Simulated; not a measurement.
Calculated 39K NMR of the central transition for KSiH3

Cell: a Materials Project structure (computed, not necessarily an observed phase).

Space group Pnma (No. 62); a = 8.7710, b = 5.3013, c = 6.8769 Å.

```
site  Wyckoff  site symmetry       x       y       z
   K       4c            .m.  0.6857  0.2500  0.3509
  Si       4c            .m.  0.5458  0.2500  0.8489
  H9       8d              1  0.4193  0.9610  0.2993
 H17       4c            .m.  0.8749  0.2500  0.6955
```

One atom of each set is listed.

All values are calculated (DFT, PBE, plane waves and PAW, scalar-relativistic, 420 eV cutoff, Γ-centred 4×6×5 k-points, Fermi–Dirac smearing 0.05 eV), not measured.

39K has I = 3/2 and Q = 60.30 mb (Pyykkö 2018); at 18.8 T its Larmor frequency is ν₀ = 37.4 MHz. Only the quadrupole interaction is simulated: positions count from each site's isotropic chemical shift, and J coupling is left out, as are shift anisotropy and dipolar coupling, which fast spinning averages.

**Question.** Simulate the second-order pattern (fast magic-angle spinning, Gaussian broadening 0.03 kHz) of site K (9 H at 2.76–2.91 Å).

**Answer.** The calculation gives C_Q = -0.555 MHz and η = 0.29, so ν_Q = 0.278 MHz and the centre of gravity lies at -5.67 ppm (-0.212 kHz).

(offset (kHz), height): (-0.5487, 0), (-0.5348, 1), (-0.5208, 5), (-0.5069, 8), (-0.4929, 9), (-0.4790, 9), (-0.4651, 9), (-0.4511, 9), (-0.4372, 9), (-0.4233, 10), (-0.4093, 10), (-0.3954, 12), (-0.3814, 19), (-0.3675, 32), (-0.3536, 43), (-0.3396, 50), (-0.3257, 59), (-0.3118, 77), (-0.2978, 93), (-0.2839, 90), (-0.2699, 77), (-0.2560, 70), (-0.2421, 66), (-0.2281, 64), (-0.2142, 64), (-0.2002, 65), (-0.1863, 67), (-0.1724, 70), (-0.1584, 76), (-0.1445, 87), (-0.1306, 100), (-0.1166, 100), (-0.1027, 86), (-0.0887, 73), (-0.0748, 66), (-0.0609, 59), (-0.0469, 45), (-0.0330, 22), (-0.0191, 5), (-0.0051, 1)

The largest force is 0.3 eV/Å, so the atoms aren't at the calculated equilibrium and relaxing them would move these values.

Timing: the run behind this (20 atoms in its input) took 37 s (wall time) on one thread of Arm Neoverse V2. The command was `dft run input.yaml --threads 1 --pin off --max-ram 2560MiB --backend cpu --events-out ev --progress --plain --runs-dir out`. The host was shared, so the time is rough. The program was a development build.
